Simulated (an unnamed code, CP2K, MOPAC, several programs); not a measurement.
Energy against volume for an 8-atom cell of CaSnF6 (Fm-3m) from a materials database, at fixed shape and fractional coordinates, computed by several methods (PBE and r2SCAN, where shown, with plane waves in the unnamed code); the cell shown is that of r2SCAN. With free coordinates or axes held, a curve is too stiff, and on another method's shape its minimum isn't the method's own volume. The symmetry is Fm-3m (No. 225, cubic); conventional cell a = 8.427 Å, 18.70 Å³ an atom. Ca has 6 F at 2.24 Å; Sn has 6 F at 1.97 Å; F has 1 Sn at 1.97 Å and 1 Ca at 2.24 Å. (Simulation; spin polarisation is off.) Energies count from each curve's lowest point; fits are third-order Birch-Murnaghan.

```
Ca Sn F
1.0
     0.00000    4.21333    4.21333
     4.21333    0.00000    4.21333
     4.21333    4.21333    0.00000
Ca Sn F
1 1 6
Direct
  0.00000 0.00000 0.00000
  0.50000 0.50000 0.50000
  0.73359 0.73359 0.26641
  0.73359 0.26641 0.73359
  0.26641 0.26641 0.73359
  0.26641 0.73359 0.73359
  0.73359 0.26641 0.26641
  0.26641 0.73359 0.26641
```

**Question.** PBE, on the shape of its own relaxed cell, gives
```tsv
V (Å³/atom)	E (meV/atom)
18.206	17.80
18.787	4.19
19.368	0.00
19.949	3.53
20.530	13.93
```
What equilibrium volume and bulk modulus follow?

**Answer.** V₀ = 19.38 Å³ an atom and B₀ = 72 GPa.

PM7 (MOPAC), on the shape of the cell shown, as a cluster of 32 atoms at the zone centre:

| V (Å³/atom) | E (meV/atom) |
| --- | --- |
| 16.455 | 89.01 |
| 17.577 | 17.02 |
| 18.699 | 0.00 |
| 19.821 | 25.53 |
| 20.943 | 66.87 |

The points scatter about a smooth fit, so no fit is quoted.

light PBE (260 eV, its own mesh), on the shape of the cell shown:

| V (Å³/atom) | E (meV/atom) |
| --- | --- |
| 17.203 | 92.14 |
| 17.951 | 17.64 |
| 18.699 | 89.34 |
| 19.447 | 58.91 |
| 20.195 | 0.00 |
| 20.943 | 102.42 |

The points scatter about a smooth fit, as a low cutoff and a light mesh can make them, so no fit is quoted.

PBE/SZV (CP2K), on the shape of the cell shown:
```csv
V (Å³/atom),E (meV/atom)
16.455,312.39
17.577,164.76
18.699,72.54
19.821,20.87
20.943,0.00
```
The lowest point is an end point, so the minimum isn't bracketed.

r2SCAN, on the shape of its own relaxed cell:
```csv
V (Å³/atom),E (meV/atom)
17.577,19.61
18.138,4.63
18.699,0.00
19.260,4.14
19.821,15.66
```
V₀ = 18.70 Å³ an atom and B₀ = 83 GPa.

Wall times, where recorded: PBE single point in the unnamed code (11 runs, 8 atoms), 0.56 to 1.7 s each on 2 threads; r2SCAN single point in the unnamed code (5 runs, 8 atoms), 3.9 to 4.3 s each on 2 threads. They ran on Arm Neoverse V2. The times give a sense of scale, and aren't a controlled comparison. The hosts were shared with other jobs. The unnamed code was a development build.
